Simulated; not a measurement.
ZnCu2SiTe4 (I-42m) from a database of computed structures at its r2SCAN geometry, run at 2 levels of theory. (Simulation; spin polarisation is off.)

The HSE06 input:
```yaml
crystal:
  lattice:
    - [-2.989808413, 2.989808413, 5.9501465659]
    - [2.989808413, -2.989808413, 5.9501465659]
    - [2.989808413, 2.989808413, -5.9501465659]
  atoms:
    - { symbol: Zn, position: [0.0, 0.0, 0.0] }
    - { symbol: Si, position: [0.5, 0.5, 0.0] }
    - { symbol: Cu, position: [0.75, 0.25, 0.5] }
    - { symbol: Cu, position: [0.25, 0.75, 0.5] }
    - { symbol: Te, position: [0.3877001501, 0.8713024811, 0.0] }
    - { symbol: Te, position: [0.8713024811, 0.3877001501, 0.0] }
    - { symbol: Te, position: [0.6122998499, 0.6122998499, 0.483602331] }
    - { symbol: Te, position: [0.1286975189, 0.1286975189, 0.516397669] }
kpoints:
  mp_grid: { grid: [4, 4, 4] }
  band_path:
    path:
      - [0.0, 0.0, 0.0]
      - [0.0, 0.0, 0.5]
      - [0.25, 0.25, 0.25]
      - [0.0, 0.5, 0.0]
      - [0.5, 0.5, -0.5]
      - [0.313120641, 0.686879359, -0.313120641]
      - [-0.313120641, 0.313120641, 0.313120641]
      - [-0.1262412821, 0.1262412821, 0.5]
      - [0.5, 0.5, -0.1262412821]
    npoints: 1
hamiltonian:
  xc: hse06
scf:
  occupations: { method: fixed }
  n_extra_bands: 6
output:
  forces: true
  stress: true
  eigenvalues: true
```

Main results, then, where recorded, the levels near the gap in eV from the Fermi energy (columns number the bands from 0), one row a point of the path (Γ, X, P, N, M, S, S₀, R, G):
```
Crystal: 8 atoms, lattice volume = 212.752 Å³
Symmetry: 8 space group operations
Space group: I-42m (ITA 121)
```
```
Basis set: ecut = 420 eV, 4159 PW (Γ)
k-points: 13 of 64 (time reversal used)
Exchange kernel: α = 0.2500, screened, ω = 0.2079 Å⁻¹, Wigner–Seitz truncation, v(0) = 1046.8168 eV·Å³, q-mesh 4×4×4
hybrid outer 1: dexx = +6.036e-2 eV, tail = 4.67e-4 eV
hybrid outer 2: dexx = +4.671e-6 eV, tail = 1.65e-7 eV, Δε = 5.68e-3 eV, ΔF = 5.47e-3 eV/Å
hybrid outer 3: dexx = +7.136e-9 eV, tail = 3.32e-9 eV, Δε = 2.28e-4 eV, ΔF = 1.70e-4 eV/Å
hybrid SCF converged: 3 outer / 19 inner (+6 warm-up)
Free energy (F): -45143.356160 eV
Fermi energy:    7.945555 eV
--- Forces (eV/Å), atoms counted from 1 ---
  atom   1  Zn      0.00000      0.00000      0.00000
  atom   2  Si      0.00000      0.00000      0.00000
  atom   3  Cu      0.00000      0.00000      0.00000
  atom   4  Cu      0.00000      0.00000      0.00000
  atom   5  Te    -0.13057      0.13057    -0.19939
  atom   6  Te      0.13057    -0.13057    -0.19939
  atom   7  Te    -0.13057    -0.13057      0.19939
  atom   8  Te      0.13057      0.13057      0.19939
--- Stress (GPa, compression-positive) ---
        0.488986       0.000000       0.000000
        0.000000       0.488986       0.000000
        0.000000       0.000000       0.445744
  P = ⅓ Tr σ = 0.4746 GPa (4.746 kbar)
```
```tsv
band_54	band_55	band_56	band_57	band_58	band_59	band_60	band_61
-2.742	-2.676	-0.082	0.000	0.000	1.113	1.956	3.300
-1.690	-1.676	-0.713	-0.597	-0.465	1.022	2.333	2.939
-2.272	-1.306	-1.306	-0.700	-0.480	1.546	2.055	3.739
-2.101	-1.867	-1.604	-1.252	-1.046	2.462	3.116	3.449
-2.127	-2.127	-1.913	-1.148	-1.148	1.571	2.278	2.317
-2.151	-1.978	-1.857	-1.236	-0.773	1.962	2.922	3.408
-2.151	-1.978	-1.857	-1.236	-0.773	1.962	2.922	3.408
-1.743	-1.632	-1.097	-0.910	-0.611	1.403	2.942	3.032
-1.743	-1.632	-1.097	-0.910	-0.611	1.403	2.942	3.032
```

HSE06 gives an indirect gap of 1.02 eV, from Γ to X; the least direct gap is 1.11 eV at Γ.

PBE0. Against the first input these blocks differ (the band path and keys that only write files left aside):
```yaml
hamiltonian:
  xc: pbe0
```

```
Basis set: ecut = 420 eV, 4159 PW (Γ)
k-points: 13 of 64 (time reversal used)
hybrid outer 1: dexx = +9.339e-2 eV, tail = 5.47e-4 eV
hybrid outer 2: dexx = +6.115e-6 eV, tail = 2.24e-7 eV, Δε = 5.27e-3 eV, ΔF = 3.09e-3 eV/Å
hybrid outer 3: dexx = +1.017e-8 eV, tail = 3.52e-10 eV, Δε = 2.68e-4 eV, ΔF = 2.29e-4 eV/Å
hybrid SCF converged: 3 outer / 21 inner (+6 warm-up)
Free energy (F): -45140.417321 eV
Fermi energy:    7.623916 eV
--- Forces (eV/Å), atoms counted from 1 ---
  atom   1  Zn      0.00000      0.00000      0.00000
  atom   2  Si      0.00000      0.00000      0.00000
  atom   3  Cu      0.00000      0.00000      0.00000
  atom   4  Cu      0.00000      0.00000      0.00000
  atom   5  Te    -0.13311      0.13311    -0.21902
  atom   6  Te      0.13311    -0.13311    -0.21902
  atom   7  Te    -0.13311    -0.13311      0.21902
  atom   8  Te      0.13311      0.13311      0.21902
--- Stress (GPa, compression-positive) ---
        0.355179       0.000000       0.000000
        0.000000       0.355179       0.000000
        0.000000       0.000000       0.315477
  P = ⅓ Tr σ = 0.3419 GPa (3.419 kbar)
```
```tsv
band_54	band_55	band_56	band_57	band_58	band_59	band_60	band_61
-2.800	-2.760	-0.077	0.000	0.000	1.728	2.603	3.954
-1.727	-1.708	-0.749	-0.615	-0.491	1.647	2.985	3.591
-2.317	-1.342	-1.342	-0.735	-0.507	2.190	2.694	4.415
-2.161	-1.924	-1.656	-1.284	-1.079	3.132	3.782	4.119
-2.165	-2.165	-1.962	-1.193	-1.193	2.226	2.922	2.962
-2.224	-2.030	-1.910	-1.268	-0.799	2.614	3.584	4.079
-2.224	-2.030	-1.910	-1.268	-0.799	2.614	3.584	4.079
-1.778	-1.663	-1.142	-0.924	-0.637	2.021	3.609	3.692
-1.778	-1.663	-1.142	-0.924	-0.637	2.021	3.609	3.692
```

With PBE0 the valence top lies at Γ and the conduction bottom at X, 1.65 eV higher; the smallest vertical gap, at Γ, is 1.73 eV. The mean stress, +0.3 GPa, is small, and the program warns that its thresholds are loose for a hybrid's stress.

Totals of different functionals can't be compared.

No spin-orbit coupling is included; it can move band edges with weight on the heavy atoms by tenths of an eV.

Wall-clock times with 8 atoms in the input: PBE band structure, 13 s; PBE relaxation, 25 s; r2SCAN relaxation, 49 s; HSE06 single point, 3 min; PBE0 single point, 3.2 min. They ran on 4 threads of Intel Xeon 6975P-C (Granite Rapids). Launch command: `dft run input.yaml --threads 4 --pin off --max-ram 5529MiB --backend cpu --events-out ev --progress --plain --runs-dir out`. The times give a sense of scale, and aren't a controlled comparison. The hosts were shared with other jobs. The program was a development build.
